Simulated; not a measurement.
# Where the states of TePd lie

```yaml
crystal:
  lattice:
    - [4.15210, 0.00000, 0.00000]
    - [-2.07605, 3.59582, 0.00000]
    - [0.00000, 0.00000, 5.67190]
  atoms:
    - { symbol: Te, position: [0.33333, 0.66667, 0.25000] }
    - { symbol: Te, position: [0.66667, 0.33333, 0.75000] }
    - { symbol: Pd, position: [0.00000, 0.00000, 0.00000] }
    - { symbol: Pd, position: [0.00000, 0.00000, 0.50000] }
```

The cell is COD entry 9008909, as deposited and not checked against the literature; nothing was relaxed.

Spin polarisation is left out, and whether a magnetic state lies lower isn't shown here.

Spin–orbit coupling is left out, though it moves levels of the heavy atoms by tenths of an eV or more.

Theory: DFT, PBEsol, all-electron LAPW, scalar-relativistic.

Settings: a Γ-centred 11×11×7 k mesh, Fermi–Dirac smearing of 0.03 eV, basis error target 1 meV/atom, no spin polarisation.

States per eV and cell, averaged over 0.6 eV, from -12.4 to 6.0 eV, with energies (bin centres) from the Fermi level; empty bins are left out. The partial columns, the largest 3 alone, are projections on Löwdin-orthogonalised atomic shells (those that the program's projection atoms carry: the occupied ones and, for some elements, an empty d or f shell; other empty shells have no column), summed over atoms of an element. Weights on diffuse s and p shells depend on that basis and aren't pure angular character.

```json
{"E (eV)": "-12.2", "total": "2.44", "Pd 4d": "0.12", "Te 5p": "0.13", "Te 5s": "2.16"}
{"E (eV)": "-11.6", "total": "2.97", "Pd 4d": "0.31", "Te 5p": "0.06", "Te 5s": "2.58"}
{"E (eV)": "-11.0", "total": "0.05", "Pd 4d": "0.00", "Te 5p": "0.00", "Te 5s": "0.05"}
{"E (eV)": "-6.8", "total": "0.25", "Pd 4d": "0.06", "Te 5p": "0.18", "Te 5s": "0.00"}
{"E (eV)": "-6.2", "total": "3.00", "Pd 4d": "0.69", "Te 5p": "2.21", "Te 5s": "0.03"}
{"E (eV)": "-5.6", "total": "3.31", "Pd 4d": "1.39", "Te 5p": "1.85", "Te 5s": "0.03"}
{"E (eV)": "-5.0", "total": "4.34", "Pd 4d": "2.39", "Te 5p": "1.86", "Te 5s": "0.03"}
{"E (eV)": "-4.4", "total": "5.46", "Pd 4d": "3.59", "Te 5p": "1.75", "Te 5s": "0.04"}
{"E (eV)": "-3.8", "total": "5.63", "Pd 4d": "3.55", "Te 5p": "1.91", "Te 5s": "0.07"}
{"E (eV)": "-3.2", "total": "6.44", "Pd 4d": "6.00", "Te 5p": "0.34", "Te 5s": "0.02"}
{"E (eV)": "-2.6", "total": "7.17", "Pd 4d": "6.47", "Te 5p": "0.53", "Te 5s": "0.07"}
{"E (eV)": "-2.0", "total": "3.86", "Pd 4d": "2.96", "Te 5p": "0.74", "Te 5s": "0.07"}
{"E (eV)": "-1.4", "total": "3.06", "Pd 4d": "1.70", "Te 5p": "1.14", "Te 5s": "0.12"}
{"E (eV)": "-0.8", "total": "2.82", "Pd 4d": "1.36", "Te 5p": "1.22", "Te 5s": "0.14"}
{"E (eV)": "-0.2", "total": "1.60", "Pd 4d": "0.56", "Te 5p": "0.90", "Te 5s": "0.06"}
{"E (eV)": "0.4", "total": "2.36", "Pd 4d": "0.71", "Te 5p": "1.45", "Te 5s": "0.06"}
{"E (eV)": "1.0", "total": "2.29", "Pd 4d": "0.63", "Te 5p": "1.49", "Te 5s": "0.03"}
{"E (eV)": "1.6", "total": "1.69", "Pd 4d": "0.43", "Te 5p": "1.16", "Te 5s": "0.01"}
{"E (eV)": "2.2", "total": "0.06", "Pd 4d": "0.01", "Te 5p": "0.04", "Te 5s": "0.00"}
{"E (eV)": "2.8", "total": "0.23", "Pd 4d": "0.01", "Te 5p": "0.02", "Te 5s": "0.00"}
{"E (eV)": "3.4", "total": "1.11", "Pd 4d": "0.03", "Te 5p": "0.07", "Te 5s": "0.00"}
{"E (eV)": "4.0", "total": "2.98", "Pd 4d": "0.06", "Te 5p": "0.18", "Te 5s": "0.00"}
{"E (eV)": "4.6", "total": "1.94", "Pd 4d": "0.03", "Te 5p": "0.10", "Te 5s": "0.00"}
{"E (eV)": "5.2", "total": "1.63", "Pd 4d": "0.02", "Te 5p": "0.05", "Te 5s": "0.00"}
{"E (eV)": "5.8", "total": "2.28", "Pd 4d": "0.02", "Te 5p": "0.06", "Te 5s": "0.00"}
```

(1) Where is the centre of the filled Pd 4d states between -14 eV and the top of the filled states?

Answers

(1) -3.34 eV from the Fermi level.

The run behind this (4 atoms in its input) needed 2.4 min (wall time) on one thread of Arm Neoverse V2, with a peak memory of 0.82 GiB. Command: `dft run input.yaml --threads 1 --pin off --max-ram 4096MiB --backend cpu --events-out ev --progress --plain --runs-dir out`. The host was shared, so the time is rough. The program was a development build.
